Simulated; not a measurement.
HfH2 under changes of volume

One of the cells (8.792 Å³/atom); the others are scaled copies at fixed shape and fractional positions:

```
Hf H
1.0
    -1.73900    1.73900    2.18050
     1.73900   -1.73900    2.18050
     1.73900    1.73900   -2.18050
Hf H
1 2
Direct
  0.00000 0.00000 0.00000
  0.25000 0.75000 0.50000
  0.75000 0.25000 0.50000
```

- Program: an electronic-structure code
- Functional: PBE
- Potentials or basis: built-in PAW
- Cutoff: 420 eV (not typed: the program's choice for these potentials)
- k mesh: 11 × 11 × 11
- Occupations: fermi-dirac, width 0.05 eV
- Spin: no spin polarisation

| volume (Å³/atom) | energy over the lowest point (meV/atom) | pressure (GPa) |
| --- | --- | --- |
| 8.265 | 14.15 | 9.6 |
| 8.440 | ? | ? |
| 8.616 | 1.10 | 2.6 |
| 8.792 | 0.00 | -0.5 |
| 8.968 | 2.08 | -3.2 |
| 9.144 | 7.03 | -5.7 |
| 9.320 | 14.59 | -8.0 |

Question: What does the run at 8.440 Å³/atom give?

Answer: Energy over the lowest point 5.69 meV/atom; pressure 5.9 GPa.

Worked out: A Birch-Murnaghan fit of order 3 (a polynomial in V^(-2/3)) to the other rows has its minimum at 8.76 Å³/atom with B0 = V·E''(V) = 146 GPa and B' = 4.0 at fixed shape and positions, which overstates the stiffness. It gives 5.71 meV/atom at 8.440 Å³/atom, against the run's 5.69, and -dE/dV = 5.9 GPa, against 5.9.

Energies are extrapolated to zero smearing.

Cost: 7 timed runs behind this (PBE single point; inputs of 3 atoms) took 1.6 to 2.2 s of wall time each (median 1.6 s), on 2 threads of Arm Neoverse V1. Launch command: `dft run input.yaml --threads 2 --pin off --max-ram 5120MiB --backend cpu --events-out ev --progress --plain --runs-dir out`. The hosts were shared, so the times are rough. The program was a development build.
